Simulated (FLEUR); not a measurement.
# CuPt (R-3m) in FLEUR: further runs

The runs below take CuPt through band structure, equation of state, with SCAN.

Program: FLEUR MaX-R8.1 (later development tree). These are calculated values, not measurements. Logs are shortened: lines on timing, memory, paths and dates and some standing lists are left out, and cuts for length are marked.

**1. Starting point**

The structure is trigonal, space group R-3m (No. 166). The conventional cell has a = 2.725 Å, b = 2.725 Å, c = 12.733 Å, α = 90.00°, β = 90.00°, γ = 120.00°. Pt (site symmetry -3m) has 6 Cu at 2.64 Å and 6 Pt at 2.72 Å as nearest neighbours. Around Cu (site symmetry -3m) lie 6 Pt at 2.64 Å and 6 Cu at 2.72 Å.

The cell comes from a database or a generator and needn't be the stable form of this composition.

**2. Band structure, SCAN**

inp.xml reads:

```xml
<?xml version="1.0" encoding="UTF-8" standalone="no"?>
<fleurInput fleurInputVersion="0.39">
   <comment>
      CuPt                                                                                                
   </comment>
   <calculationSetup>
      <cutoffs Kmax="4.85" Gmax="15.0" GmaxXC="15.0" numbands="0"/>
      <scfLoop itmax="80" minDistance="0.0001" maxIterBroyd="30" imix="Anderson" alpha="0.05" precondParam="0.0" spinf="2.0" sdNocoIR="T"/>
      <coreElectrons ctail="F" frcor="F" kcrel="0" coretail_lmax="0"/>
      <xcFunctional name="LibXC" relativisticCorrections="F">
         <LibXCName exchange="mgga_x_scan" correlation="mgga_c_scan"/>
         <AuxGGA exchange="117" correlation="130"/>
      </xcFunctional>
      <magnetism jspins="1"/>
      <soc l_soc="F" theta="0.0" phi="0.0" spav="F"/>
      <expertModes spex="0" secvar="F"/>
      <geometryOptimization l_f="F" forcealpha="1.0" forcemix="BFGS" epsdisp="0.00001" epsforce="0.00001"/>
      <ldaU l_linMix="F" mixParam="0.05" spinf="1.0"/>
   </calculationSetup>
   <cell>
      <bzIntegration valenceElectrons="37.0" mode="hist" fermiSmearingEnergy="0.00183747">
         <kPointListSelection listName="default-1"/>
         <!-- k-points included here -->
         <xi:include xmlns:xi="http://www.w3.org/2001/XInclude" href="kpts.xml"> </xi:include>
      </bzIntegration>
      <!-- symmetry operations included here -->
[... 34 lines left out ...]
         </electronConfig>
         <energyParameters s="4" p="4" d="3" f="4"/>
         <lo type="SCLO" l="0" n="3" eDeriv="0"/>
         <lo type="SCLO" l="1" n="3" eDeriv="0"/>
         <lo type="SCLO" l="1" n="3" eDeriv="1"/>
         <lo type="SCLO" l="2" n="3" eDeriv="2"/>
         <lo type="SCLO" l="3" n="4" eDeriv="2"/>
      </species>
   </atomSpecies>
   <atomGroups>
      <atomGroup species="Platinum (Pt)">
         <relPos label="                   1">1.000/2.000 1.000/2.000 1.000/2.000</relPos>
         <force calculate="T" relaxXYZ="TTT"/>
      </atomGroup>
      <atomGroup species="Copper (Cu)">
         <relPos label="                   2">.0000000000 .0000000000 .0000000000</relPos>
         <force calculate="T" relaxXYZ="TTT"/>
      </atomGroup>
   </atomGroups>
   <output dos="F" band="F" slice="F">
      <checks vchk="F" cdinf="F"/>
      <bandDOS minEnergy="-.5*Htr" maxEnergy="0.5*Htr" sigma="0.015" storeEVData="T"/>
      <vacuumDOS vacdos="F" integ="F" star="F" nstars="0" locx1="0.0" locy1="0.0" locx2="0.0" locy2="0.0" nstm="0" tworkf="0.0"/>
      <unfoldingBand unfoldBand="F" supercellX="1" supercellY="1" supercellZ="1"/>
      <plotting iplot="0" polar="F">
         <plot TwoD="T" vec1="  1.0  0.0  0.0" vec2="  0.0  1.0  0.0" vec3="  0.0  0.0  1.0" zero="  0.0  0.0  0.0" file="plot"/>
      </plotting>
      <chargeDensitySlicing numkpt="0" minEigenval="0.0" maxEigenval="0.0" nnne="0" pallst="F"/>
      <specialOutput eonly="F"/>
      <moessbauerParams electricFieldGradient="T" isomerShift="T" coreHyperfine="T" valenceHyperfine="T"/>
      <magneticCircularDichroism mcd="F" energyLo="-10.0" energyUp="0.0"/>
   </output>
  <!-- We include the file relax.xml here to enable relaxations (see documentation) -->
  <xi:include xmlns:xi="http://www.w3.org/2001/XInclude" href="relax.xml"> <xi:fallback/> </xi:include>
</fleurInput>
```

crystal.txt reads:

```
CuPt
&input cartesian=F /
1.3622969706  0.7865225227  4.2444549900
-1.3622969706  0.7865225227  4.2444549900
0.0000000000  -1.5730450454  4.2444549900
1.8897261246
1.0 1.0 1.0

2
78 0.5000000000  0.5000000000  0.5000000000
29 0.0000000000  0.0000000000  0.0000000000

&kpt div1=11 div2=11 div3=11 gamma=T /
```

inp.xml (bands) reads:

```
<?xml version="1.0" encoding="UTF-8" standalone="no"?>
<fleurInput fleurInputVersion="0.39">
   <comment>
      CuPt                                                                                                
   </comment>
   <calculationSetup>
      <cutoffs Kmax="4.85" Gmax="15.0" GmaxXC="15.0" numbands="0"/>
      <scfLoop itmax="80" minDistance="0.0001" maxIterBroyd="30" imix="Anderson" alpha="0.05" precondParam="0.0" spinf="2.0" sdNocoIR="T"/>
      <coreElectrons ctail="F" frcor="F" kcrel="0" coretail_lmax="0"/>
      <xcFunctional name="LibXC" relativisticCorrections="F">
         <LibXCName exchange="mgga_x_scan" correlation="mgga_c_scan"/>
         <AuxGGA exchange="117" correlation="130"/>
      </xcFunctional>
      <magnetism jspins="1"/>
      <soc l_soc="F" theta="0.0" phi="0.0" spav="F"/>
      <expertModes spex="0" secvar="F"/>
      <geometryOptimization l_f="F" forcealpha="1.0" forcemix="BFGS" epsdisp="0.00001" epsforce="0.00001"/>
      <ldaU l_linMix="F" mixParam="0.05" spinf="1.0"/>
   </calculationSetup>
   <cell>
      <bzIntegration valenceElectrons="37.0" mode="hist" fermiSmearingEnergy="0.00183747">
         <kPointListSelection listName="path-1"/>
         <!-- k-points included here -->
         <xi:include xmlns:xi="http://www.w3.org/2001/XInclude" href="kpts.xml"> </xi:include>
      </bzIntegration>
      <!-- symmetry operations included here -->
[... 34 lines left out ...]
         </electronConfig>
         <energyParameters s="4" p="4" d="3" f="4"/>
         <lo type="SCLO" l="0" n="3" eDeriv="0"/>
         <lo type="SCLO" l="1" n="3" eDeriv="0"/>
         <lo type="SCLO" l="1" n="3" eDeriv="1"/>
         <lo type="SCLO" l="2" n="3" eDeriv="2"/>
         <lo type="SCLO" l="3" n="4" eDeriv="2"/>
      </species>
   </atomSpecies>
   <atomGroups>
      <atomGroup species="Platinum (Pt)">
         <relPos label="                   1">1.000/2.000 1.000/2.000 1.000/2.000</relPos>
         <force calculate="T" relaxXYZ="TTT"/>
      </atomGroup>
      <atomGroup species="Copper (Cu)">
         <relPos label="                   2">.0000000000 .0000000000 .0000000000</relPos>
         <force calculate="T" relaxXYZ="TTT"/>
      </atomGroup>
   </atomGroups>
   <output dos="F" band="T" slice="F">
      <checks vchk="F" cdinf="F"/>
      <bandDOS minEnergy="-.5*Htr" maxEnergy="0.5*Htr" sigma="0.015" storeEVData="T"/>
      <vacuumDOS vacdos="F" integ="F" star="F" nstars="0" locx1="0.0" locy1="0.0" locx2="0.0" locy2="0.0" nstm="0" tworkf="0.0"/>
      <unfoldingBand unfoldBand="F" supercellX="1" supercellY="1" supercellZ="1"/>
      <plotting iplot="0" polar="F">
         <plot TwoD="T" vec1="  1.0  0.0  0.0" vec2="  0.0  1.0  0.0" vec3="  0.0  0.0  1.0" zero="  0.0  0.0  0.0" file="plot"/>
      </plotting>
      <chargeDensitySlicing numkpt="0" minEigenval="0.0" maxEigenval="0.0" nnne="0" pallst="F"/>
      <specialOutput eonly="F"/>
      <moessbauerParams electricFieldGradient="T" isomerShift="T" coreHyperfine="T" valenceHyperfine="T"/>
      <magneticCircularDichroism mcd="F" energyLo="-10.0" energyUp="0.0"/>
   </output>
  <!-- We include the file relax.xml here to enable relaxations (see documentation) -->
  <xi:include xmlns:xi="http://www.w3.org/2001/XInclude" href="relax.xml"> <xi:fallback/> </xi:include>
</fleurInput>
```

Potentials or basis: all-electron, FLAPW.

Command:

```console
inpgen -f crystal.txt -profile fastHighL
# inp.xml edited to the form shown
fleur_MPI
fleur_MPI   # second run, on inp.xml (bands)
```

Log:

```text
Welcome to FLEUR        (www.flapw.de)
      MaX-Release 8.1          (www.max-centre.eu)
 func_ids         267         263         267         263
 MetaGGA potential functional detected - V_tau will be computed
 Auxiliary Potential for radial basis: exchange=         117  correlation=         130
The functional 'SCAN exchange of Sun, Ruzsinszky, and Perdew' is an exchange functional, it belongs to the 'MGGA' family and is defined in the reference(s):
[1] J. Sun, A. Ruzsinszky, and J. P. Perdew.,  Phys. Rev. Lett. 115, 036402 (2015)
The functional 'SCAN correlation of Sun, Ruzsinszky, and Perdew' is a correlation functional, it belongs to the 'MGGA' family and is defined in the reference(s):
[1] J. Sun, A. Ruzsinszky, and J. P. Perdew.,  Phys. Rev. Lett. 115, 036402 (2015)
 Using same functional for VXC and EXC

 ========== k-point set info ==========
 Selected k-point list: default-1
 k-point list type: mesh
 11 x 11 x 11
 Number of k points: 146

 ------------Calculation Setup---------------------------
 Number of MPI-tasks      :            1
 Number of PE/node        :            1
 Number of OMP-threads    :            1
 Most efficient MPI parallelization for:
           1           2          73         146
 Additional eigenvalue parallelization possible
 Number of basis functions:          432
 Approximate size of matrices (H+S) per k-point:         0.003 GB
 --------------------------------------------------------
The functional 'Hammer, Hansen, and Norskov' is an exchange functional, it belongs to the 'GGA' family and is defined in the reference(s):
[... 6 lines left out ...]
 Reset of history
 Reset of history
 Iteration:     1   Distance:      59.73897935 me/bohr^3
The functional 'Hammer, Hansen, and Norskov' is an exchange functional, it belongs to the 'GGA' family and is defined in the reference(s):
[1] B. Hammer, L. B. Hansen, and J. K. Nørskov.,  Phys. Rev. B 59, 7413 (1999)
The functional 'Perdew, Burke & Ernzerhof' is a correlation functional, it belongs to the 'GGA' family and is defined in the reference(s):
[1] J. P. Perdew, K. Burke, and M. Ernzerhof.,  Phys. Rev. Lett. 77, 3865 (1996)
[2] J. P. Perdew, K. Burke, and M. Ernzerhof.,  Phys. Rev. Lett. 78, 1396 (1997)
 Using same functional for VXC and EXC
 Iteration:     2   Distance:      53.38772542 me/bohr^3
The functional 'Hammer, Hansen, and Norskov' is an exchange functional, it belongs to the 'GGA' family and is defined in the reference(s):
[1] B. Hammer, L. B. Hansen, and J. K. Nørskov.,  Phys. Rev. B 59, 7413 (1999)
The functional 'Perdew, Burke & Ernzerhof' is a correlation functional, it belongs to the 'GGA' family and is defined in the reference(s):
[1] J. P. Perdew, K. Burke, and M. Ernzerhof.,  Phys. Rev. Lett. 77, 3865 (1996)
[2] J. P. Perdew, K. Burke, and M. Ernzerhof.,  Phys. Rev. Lett. 78, 1396 (1997)
 Using same functional for VXC and EXC
 Iteration:     3   Distance:      50.31750968 me/bohr^3
The functional 'Hammer, Hansen, and Norskov' is an exchange functional, it belongs to the 'GGA' family and is defined in the reference(s):
[1] B. Hammer, L. B. Hansen, and J. K. Nørskov.,  Phys. Rev. B 59, 7413 (1999)
The functional 'Perdew, Burke & Ernzerhof' is a correlation functional, it belongs to the 'GGA' family and is defined in the reference(s):
[1] J. P. Perdew, K. Burke, and M. Ernzerhof.,  Phys. Rev. Lett. 77, 3865 (1996)
[2] J. P. Perdew, K. Burke, and M. Ernzerhof.,  Phys. Rev. Lett. 78, 1396 (1997)
 Using same functional for VXC and EXC
 Iteration:     4   Distance:      27.56471116 me/bohr^3
The functional 'Hammer, Hansen, and Norskov' is an exchange functional, it belongs to the 'GGA' family and is defined in the reference(s):
[1] B. Hammer, L. B. Hansen, and J. K. Nørskov.,  Phys. Rev. B 59, 7413 (1999)
The functional 'Perdew, Burke & Ernzerhof' is a correlation functional, it belongs to the 'GGA' family and is defined in the reference(s):
[1] J. P. Perdew, K. Burke, and M. Ernzerhof.,  Phys. Rev. Lett. 77, 3865 (1996)
[2] J. P. Perdew, K. Burke, and M. Ernzerhof.,  Phys. Rev. Lett. 78, 1396 (1997)
 Using same functional for VXC and EXC
 Iteration:     5   Distance:      11.79049957 me/bohr^3
The functional 'Hammer, Hansen, and Norskov' is an exchange functional, it belongs to the 'GGA' family and is defined in the reference(s):
[1] B. Hammer, L. B. Hansen, and J. K. Nørskov.,  Phys. Rev. B 59, 7413 (1999)
The functional 'Perdew, Burke & Ernzerhof' is a correlation functional, it belongs to the 'GGA' family and is defined in the reference(s):
[1] J. P. Perdew, K. Burke, and M. Ernzerhof.,  Phys. Rev. Lett. 77, 3865 (1996)
[2] J. P. Perdew, K. Burke, and M. Ernzerhof.,  Phys. Rev. Lett. 78, 1396 (1997)
 Using same functional for VXC and EXC
 Iteration:     6   Distance:       8.44367406 me/bohr^3
The functional 'Hammer, Hansen, and Norskov' is an exchange functional, it belongs to the 'GGA' family and is defined in the reference(s):
[1] B. Hammer, L. B. Hansen, and J. K. Nørskov.,  Phys. Rev. B 59, 7413 (1999)
The functional 'Perdew, Burke & Ernzerhof' is a correlation functional, it belongs to the 'GGA' family and is defined in the reference(s):
[1] J. P. Perdew, K. Burke, and M. Ernzerhof.,  Phys. Rev. Lett. 77, 3865 (1996)
[2] J. P. Perdew, K. Burke, and M. Ernzerhof.,  Phys. Rev. Lett. 78, 1396 (1997)
 Using same functional for VXC and EXC
[... 54 lines left out ...]
[2] J. P. Perdew, K. Burke, and M. Ernzerhof.,  Phys. Rev. Lett. 78, 1396 (1997)
 Using same functional for VXC and EXC
 Iteration:    15   Distance:       0.01921357 me/bohr^3
The functional 'Hammer, Hansen, and Norskov' is an exchange functional, it belongs to the 'GGA' family and is defined in the reference(s):
[1] B. Hammer, L. B. Hansen, and J. K. Nørskov.,  Phys. Rev. B 59, 7413 (1999)
The functional 'Perdew, Burke & Ernzerhof' is a correlation functional, it belongs to the 'GGA' family and is defined in the reference(s):
[1] J. P. Perdew, K. Burke, and M. Ernzerhof.,  Phys. Rev. Lett. 77, 3865 (1996)
[2] J. P. Perdew, K. Burke, and M. Ernzerhof.,  Phys. Rev. Lett. 78, 1396 (1997)
 Using same functional for VXC and EXC
 Iteration:    16   Distance:       0.00171927 me/bohr^3
The functional 'Hammer, Hansen, and Norskov' is an exchange functional, it belongs to the 'GGA' family and is defined in the reference(s):
[1] B. Hammer, L. B. Hansen, and J. K. Nørskov.,  Phys. Rev. B 59, 7413 (1999)
The functional 'Perdew, Burke & Ernzerhof' is a correlation functional, it belongs to the 'GGA' family and is defined in the reference(s):
[1] J. P. Perdew, K. Burke, and M. Ernzerhof.,  Phys. Rev. Lett. 77, 3865 (1996)
[2] J. P. Perdew, K. Burke, and M. Ernzerhof.,  Phys. Rev. Lett. 78, 1396 (1997)
 Using same functional for VXC and EXC
 Iteration:    17   Distance:       0.00148715 me/bohr^3
The functional 'Hammer, Hansen, and Norskov' is an exchange functional, it belongs to the 'GGA' family and is defined in the reference(s):
[1] B. Hammer, L. B. Hansen, and J. K. Nørskov.,  Phys. Rev. B 59, 7413 (1999)
The functional 'Perdew, Burke & Ernzerhof' is a correlation functional, it belongs to the 'GGA' family and is defined in the reference(s):
[1] J. P. Perdew, K. Burke, and M. Ernzerhof.,  Phys. Rev. Lett. 77, 3865 (1996)
[2] J. P. Perdew, K. Burke, and M. Ernzerhof.,  Phys. Rev. Lett. 78, 1396 (1997)
 Using same functional for VXC and EXC
 Iteration:    18   Distance:       0.00032656 me/bohr^3
The functional 'Hammer, Hansen, and Norskov' is an exchange functional, it belongs to the 'GGA' family and is defined in the reference(s):
[1] B. Hammer, L. B. Hansen, and J. K. Nørskov.,  Phys. Rev. B 59, 7413 (1999)
The functional 'Perdew, Burke & Ernzerhof' is a correlation functional, it belongs to the 'GGA' family and is defined in the reference(s):
[1] J. P. Perdew, K. Burke, and M. Ernzerhof.,  Phys. Rev. Lett. 77, 3865 (1996)
[2] J. P. Perdew, K. Burke, and M. Ernzerhof.,  Phys. Rev. Lett. 78, 1396 (1997)
 Using same functional for VXC and EXC
 Iteration:    19   Distance:       0.00008546 me/bohr^3

 ********************************************************************
 Run finished successfully
 Stop message:
   all done
 ********************************************************************
```

Run time: 4.8 min. Hardware: 1 thread of Intel Xeon Platinum 8375C at 2.90GHz (Ice Lake), shared host; peak memory 0.11 GiB.

Results:

| Quantity | Value |
| --- | --- |
| Free energy | -546982.9730 eV |
| Band gap along the path | none (metal or under the smearing width) |
| Valence electrons inside the program's atomic spheres | Pt 16.14; Cu 17.39 (radii Pt 2.38, Cu 2.02 bohr) |

Levels at the corners of the path, in eV from the Fermi level:
```
point  band 17  band 18  band 19  band 20  band 21  band 22
    Γ    -1.73    -0.28    -0.28    -0.05     6.31    16.23
    L    -1.36     0.71     1.00     3.76     6.70     9.20
   B1    -1.16    -0.39     3.98     4.47     6.13     6.37
    B    -1.16    -0.39     3.98     4.47     6.13     6.37
    Z    -1.84    -1.84    -1.07    -1.07    13.04    16.69
    Γ    -1.73    -0.28    -0.28    -0.05     6.31    16.23
    X    -1.21    -0.48     4.10     4.25     6.00     7.83
    Q    -1.21    -0.48     4.10     4.25     6.00     7.83
    F    -0.42    -0.01     0.75     1.87     5.51     8.92
   P1    -0.69     0.66     0.74     1.64     5.38    10.25
    Z    -1.84    -1.84    -1.07    -1.07    13.04    16.69
    L    -1.36     0.71     1.00     3.76     6.70     9.20
    P    -0.69     0.66     0.74     1.64     5.38    10.25
```

Core levels (eV from the Fermi level):
```
atom                                                                                                                                                                                                                                     levels
1 Pt  1s1/2 -78314.4, 2s1/2 -13744.2, 2p1/2 -13169.8, 2p3/2 -11440.7, 3s1/2 -3225.5, 3p1/2 -2968.4, 3p3/2 -2588.2, 4s1/2 -690.5, 3d3/2 -2161.4, 3d5/2 -2079.5, 4p1/2 -581.4, 4p3/2 -490.9, 4d3/2 -312.7, 4d5/2 -295.9, 4f5/2 -68.3, 4f7/2 -64.9
2 Cu                                                                                                                                                                                   1s1/2 -8846.5, 2s1/2 -1059.1, 2p1/2 -927.1, 2p3/2 -906.6
```

Caveat: the meta-GGA is that of a development version, with a GGA for the radial functions and cores and without core tails; spin-orbit coupling is left out, which moves the levels of the heavy elements.

(Continued in part 2 of 2.)
